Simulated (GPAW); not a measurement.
# GaGeTe (R-3m) in GPAW: single point with PBEsol

Aim: the single point of GaGeTe with PBEsol.

Program: GPAW 26.7.0. These are calculated values, not measurements. Logs are shortened: lines on timing, memory, paths and dates and some standing lists are left out, and cuts for length are marked. The log counts tension as positive stress, the text compression.

### Step 1. The undisturbed crystal

It takes space group R-3m (No. 166, trigonal). The conventional cell has a = 4.072 Å, b = 4.072 Å, c = 36.015 Å, α = 90.00°, β = 90.00°, γ = 120.00°. Te (site symmetry 3m) is surrounded by 3 Ga at 2.67 Å. Ge (site symmetry 3m) is surrounded by 1 Ga at 2.44 Å and 3 Ge at 2.48 Å. Ga (site symmetry 3m) is surrounded by 1 Ge at 2.44 Å and 3 Te at 2.67 Å.

The cell is a database's computed one.

### Step 2. Single point, PBEsol (atoms moved at random, drawn with an rms of 0.05 Å)

run.py

```python
from ase import Atoms
from ase.dft.bandgap import bandgap
from ase.io import write
from ase.units import GPa
from ase.parallel import parprint
from gpaw import GPAW, PW, setup_paths

setup_paths.insert(0, '.')

atoms = Atoms(['Te', 'Te', 'Ge', 'Ge', 'Ga', 'Ga'],
              cell=[[2.0360825463, 1.1755328062, 12.0049082522],
                    [-2.0360825463, 1.1755328062, 12.0049082522],
                    [0.0, -2.3510656124, 12.0049082522]],
              scaled_positions=[[0.884035, 0.889684, 0.888964],
                                [0.110914, 0.112615, 0.118584],
                                [0.676049, 0.684224, 0.671777],
                                [0.317857, 0.329169, 0.321663],
                                [0.726974, 0.740026, 0.769335],
                                [0.254908, 0.257919, 0.252746]],
              pbc=True)

calc = GPAW(mode=PW(600),
            xc='PBEsol',
            kpts={'size': (8, 8, 8), 'gamma': True},
            occupations={'name': 'fermi-dirac', 'width': 0.05},
            nbands=27,
            convergence={'density': 1e-05, 'energy': 1e-05},
            maxiter=150,
            txt='gpaw.txt')
atoms.calc = calc
energy = atoms.get_potential_energy()
forces = atoms.get_forces()
stress = atoms.get_stress()
calc.write('gs.gpw')
write('result.traj', atoms)
parprint(f'Energy: {energy:.6f} eV')
parprint('Forces (eV/A):')
parprint(forces.round(4))
parprint('Stress (GPa):', (stress / GPa).round(3))
parprint('Fermi level:', round(calc.get_fermi_level(), 4), 'eV')
parprint(f'Gap: {bandgap(calc)[0]:.4f} eV, direct: {bandgap(calc, direct=True)[0]:.4f} eV')
```

Potentials or basis: PAW data sets generated in the run's folder for this functional, pw.

The run is started by

```bash
> gpaw-setup -f PBEsol Ga Ge Te
> OMP_NUM_THREADS=1 mpirun -n 4 gpaw python run.py
```

gpaw.txt:

```text
__  _  _
 | _ |_)|_||  |
 |__||  | ||/\| - 26.7.0

Input parameters:
  mode=PW(ecut=600.0),
  convergence={'density': 1e-05, 'energy': 1e-05},
  kpts=MonkhorstPack(size=(8, 8, 8), gamma=True),
  maxiter=150,
  nbands=27,
  occupations=Occupations(name='fermi-dirac', width=0.05),
  xc=XC(name='PBEsol')

Diagonalizing LCAO Hamiltonian
Converting LCAO to pw mode

        Te

       Ga

        Ge

        Ge

        Ga

        Te

Atoms  # Å, Bohr magnetons
|   | symbol |         x |         y |         z |    initial magnetic moments |
|---|--------|-----------|-----------|-----------|-----------------------------|
| 0 |     Te | -0.011502 | -0.004948 | 31.965265 | ( 0.0000,  0.0000,  0.0000) |
| 1 |     Te | -0.003463 | -0.016033 |  4.107035 | ( 0.0000,  0.0000,  0.0000) |
| 2 |     Ge | -0.016645 |  0.019654 | 24.394574 | ( 0.0000,  0.0000,  0.0000) |
| 3 |     Ge | -0.023032 |  0.004349 | 11.629023 | ( 0.0000,  0.0000,  0.0000) |
| 4 |     Ga | -0.026575 | -0.084250 | 26.846996 | ( 0.0000,  0.0000,  0.0000) |
| 5 |     Ga | -0.006131 |  0.008623 |  9.190634 | ( 0.0000,  0.0000,  0.0000) |

Unit cell  # Å
| periodic |         x |         y |         z |   lengths |    angles |
|----------|-----------|-----------|-----------|-----------|-----------|
|      yes |  2.036083 |  1.175533 | 12.004908 | 12.232961 | 19.162066 |
|      yes | -2.036083 |  1.175533 | 12.004908 | 12.232961 | 19.162066 |
|      yes |  0.000000 | -2.351066 | 12.004908 | 12.232961 | 19.162066 |

Number of symmetries: 1
Symmetry operations  # r_c * U_cc + t_c -> r_c
|   | kind |            matrix            |
|---|------|------------------------------|
| 0 |  E   |  1, 0, 0,  0, 1, 0,  0, 0, 1 |

BZ-sampling:
  Number of BZ points: 512
  Number of IBZ points: 260

  Monkhorst-Pack size: [8, 8, 8]
  Monkhorst-Pack shift: [0.0625, 0.0625, 0.0625]

K-points  # in reciprocal-cell coordinates
|     |                                coordinates |     weight |
|-----|--------------------------------------------|------------|
|   0 | (  0.00000000,   0.00000000,   0.00000000) | 0.00195312 |
|   1 | (  0.00000000,   0.00000000,   0.12500000) | 0.00390625 |
|   2 | (  0.00000000,   0.00000000,   0.25000000) | 0.00390625 |
|   3 | (  0.00000000,   0.00000000,   0.37500000) | 0.00390625 |
|   4 | (  0.00000000,   0.00000000,   0.50000000) | 0.00195312 |
|   5 | (  0.00000000,   0.12500000,  -0.37500000) | 0.00390625 |
|   6 | (  0.00000000,   0.12500000,  -0.25000000) | 0.00390625 |
|   7 | (  0.00000000,   0.12500000,  -0.12500000) | 0.00390625 |
|   8 | (  0.00000000,   0.12500000,   0.00000000) | 0.00390625 |
|   9 | (  0.00000000,   0.12500000,   0.12500000) | 0.00390625 |
| ... |                                            |            |
| 259 | (  0.50000000,   0.50000000,   0.50000000) | 0.00195312 |

Plane wave coefficients: 5781
Cutoff: 600.0 eV

Spin-components: 1 (collinear spins)
Bands:           27
Projectors:      30
Spin-degeneracy: 2
Datatype:        complex128

Parallelization:
  kpt:    4
  domain: 1
  band:   1

Density:
  Valence electrons: 26.0
  Components: 1
  Grid points: [70 70 70]
  Charge: 0.0  # |e|

Potential:
  Grid points: [70 70 70]

species:
  Te:
    name:    Tellurium
    Z:       52.0
    valence: 6
    core:    46
    charge:  0.0  # [|e|]
    compensation charges:
      type: gauss
      rc: 0.36  # [Å]
      lmax: 2
    cutoffs:
      filter: 2.09  # [Å]
      core: 3.17  # [Å]
    projectors
    | kind |    occ | energy [eV] | rcut [Å] |
    |------|--------|-------------|----------|
    |   5s |  2.000 |     -15.132 |    1.180 |
    |   5p |  4.000 |      -5.970 |    1.196 |
    |    s |        |      12.080 |    1.180 |
    |    p |        |      21.241 |    1.196 |
    |    d |        |       0.000 |    1.238 |

    Using partial waves for Te as LCAO basis

  Ge:
    name:    Germanium
    Z:       32.0
    valence: 4
    core:    28
    charge:  0.0  # [|e|]
    compensation charges:
      type: gauss
      rc: 0.32  # [Å]
      lmax: 2
    cutoffs:
      filter: 1.77  # [Å]
      core: 3.42  # [Å]
    projectors
    | kind |    occ | energy [eV] | rcut [Å] |
    |------|--------|-------------|----------|
    |   4s |  2.000 |     -11.738 |    1.005 |
    |   4p |  2.000 |      -3.898 |    1.005 |
    |    s |        |      15.473 |    1.005 |
    |    p |        |      23.314 |    1.005 |
    |    d |        |       0.000 |    1.005 |

    Using partial waves for Ge as LCAO basis

  Ga:
    name:    Gallium
    Z:       31.0
    valence: 3
    core:    28
    charge:  0.0  # [|e|]
    compensation charges:
      type: gauss
      rc: 0.37  # [Å]
      lmax: 2
    cutoffs:
      filter: 2.06  # [Å]
      core: 4.17  # [Å]
    projectors
    | kind |    occ | energy [eV] | rcut [Å] |
    |------|--------|-------------|----------|
    |   4s |  2.000 |      -8.959 |    1.164 |
    |   4p |  1.000 |      -2.572 |    1.164 |
    |    s |        |      18.252 |    1.164 |
    |    p |        |      24.640 |    1.164 |
    |    d |        |       0.000 |    1.164 |

    Using partial waves for Ga as LCAO basis

Reference energy: -589224.207820  # eV

eigensolver:
  PPCG
  Converge bands: occupied
  niter=2

density mixing:
  MSR1-Mixer
  Pratt-step length: 0.05
  Maximum mixing coefficient: 0.75
  Old densities: 10
  SVD Regularization: 0.005
  Good broyden scale: 1.0
  Trust region scale: 1.0
  Backstep threshold: 4.0
  History deletion threshold: 6.0
  Fourier metric: weight=20.0, sigma=0.015

occupation numbers:
  Fermi-Dirac:
    width: 0.0500  # eV

poisson solver:
  ecut: 4800.0  # eV

xc functional:
  name: PBEsol with 2 nearest neighbor stencil

convergence criteria:
- Maximum integral of absolute [dens]ity change: 1e-05 electrons / valence electron
- Maximum [total energy] change in last 3 cyles: 1e-05 eV / valence electron
- Maximum integral of absolute [eigenst]ate change: 4e-08 eV^2 / valence electron
maximum number of iterations: 150

SCF iterations
|iter     | |      energy | eigst |  dens |
|---------|-|-------------|-------|-------|
|iter:   1| |  -25.216723 | -0.37 |       |
|iter:   2| |  -25.142605 | -2.25 | -0.99 |
|iter:   3| |  -25.220575 | -2.45 | -1.02 |
|iter:   4| |  -24.948836 | -2.65 | -1.26 |
|iter:   5| |  -24.945777 | -4.03 | -1.96 |
|iter:   6| |  -24.945948 | -5.17 | -2.57 |
|iter:   7| |  -24.945953c| -5.96 | -3.00 |
|iter:   8| |  -24.945943c| -6.48 | -3.36 |
|iter:   9| |  -24.945941c| -7.26 | -3.63 |
|iter:  10| |  -24.945941c| -7.65c| -4.36 |
|iter:  11| |  -24.945941c| -8.18c| -4.81 |
|iter:  12| |  -24.945941c| -8.61c| -5.21c|

Converged in 12 steps
Energy contributions relative to reference atoms: (reference = -589224.207820)

Energy contributions:
  Kinetic:          61.324817
  Coulomb:         -56.047338
  Zero:              0.302863
  External:          0.000000
  Xc:              -30.526059
  Entropy:          -0.000450
  Spinorbit:         0.000000
  ----------------------------
  Free energy:     -24.946166
  Extrapolated:    -24.945941

dipole moment: (-0.458150, -0.550685, 1.162636)  # |e|*Ang

Fermi level: 4.627
Eigenvalues  # (at kpt = [0.000, 0.000, 0.000])
| band index |      eig [eV] | occ [0-2] |
|------------|---------------|-----------|
|          0 |        -8.139 |     2.000 |
|        ... |               |           |
|          5 |         1.886 |     2.000 |
|          6 |         3.168 |     2.000 |
|          7 |         3.273 |     2.000 |
|          8 |         3.320 |     2.000 |
|          9 |         3.531 |     2.000 |
|         10 |         3.552 |     2.000 |
[... 8 lines left out ...]
|         19 |         8.244 |     0.000 |
|         20 |         8.403 |     0.000 |
|        ... |               |           |
|         26 |        12.026 |     0.000 |

Gap: 0.111 eV
Transition (v -> c):
  (s=0, k=259, n=12, [0.50, 0.50, 0.50]) -> (s=0, k=259, n=13, [0.50, 0.50, 0.50])
No difference between direct/indirect transitions

Forces  # eV/Ang
|        x |        y |        z |
|----------|----------|----------|
|  0.02382 |  0.06563 | -0.18965 |  # Te   0
| -0.13491 | -0.29260 | -0.00303 |  # Te   1
| -0.06319 | -0.18770 |  0.26797 |  # Ge   2
|  0.07245 |  0.14638 | -0.14998 |  # Ge   3
|  0.13582 |  0.34574 | -0.02931 |  # Ga   4
| -0.03399 | -0.07744 |  0.10403 |  # Ga   5

Stress tensor  # eV/Ang^3
|         x |         y |        z |
|-----------|-----------|----------|
| -0.000157 | -0.000868 | 0.001261 |
| -0.000868 |  0.003624 | 0.002315 |
|  0.001261 |  0.002315 | 0.000428 |

# Writing to gs.gpw (mode='')
```

Wall time 16 min (4 MPI ranks of Arm Neoverse V2, shared host); peak memory 0.89 GiB.

What came out:

```yaml
Free_energy: -24.9462 eV
Pressure: -0.2 GPa
Largest_force: 0.373 eV/Å
Band_gap_on_the_k_mesh: 0.11 eV, direct
```

Forces in eV/Å, atoms in the order of the input:
```
Te   0.024  0.066 -0.190
Te  -0.135 -0.293 -0.003
Ge  -0.063 -0.188  0.268
Ge   0.072  0.146 -0.150
Ga   0.136  0.346 -0.029
Ga  -0.034 -0.077  0.104
```

Levels at points of the mesh, in eV from the valence-band top:
```tsv
k point	band 9	band 10	band 11	band 12	band 13	band 14	band 15	band 16	band 17	band 18
(0.00, 0.00, 0.00)	-1.26	-1.05	-1.03	-0.81	-0.70	0.27	1.13	1.52	2.57	2.69
(0.00, 0.00, 0.50)	-2.85	-2.80	-2.61	-2.03	-1.73	0.83	1.04	1.08	1.79	2.93
(0.00, 0.50, 0.00)	-2.85	-2.77	-2.55	-2.00	-1.74	0.88	1.09	1.12	1.79	2.90
(0.00, 0.50, 0.50)	-2.81	-2.57	-2.44	-2.04	-1.54	0.52	1.08	1.11	1.66	3.24
(0.50, 0.00, 0.00)	-2.83	-2.76	-2.53	-1.98	-1.78	0.91	1.10	1.15	1.81	2.90
(0.50, 0.00, 0.50)	-2.82	-2.58	-2.45	-2.06	-1.53	0.51	1.08	1.09	1.61	3.21
(0.50, 0.50, 0.00)	-2.85	-2.60	-2.52	-2.08	-1.52	0.47	1.03	1.15	1.53	3.23
(0.50, 0.50, 0.50)	-1.29	-1.08	-0.80	-0.69	0.00	0.11	0.70	1.49	2.58	2.70
```

Caveat: spin-orbit coupling is left out, which moves the levels of the heavy elements; the program warned that so skewed a cell can give wrong results. A k mesh can miss the band edges.
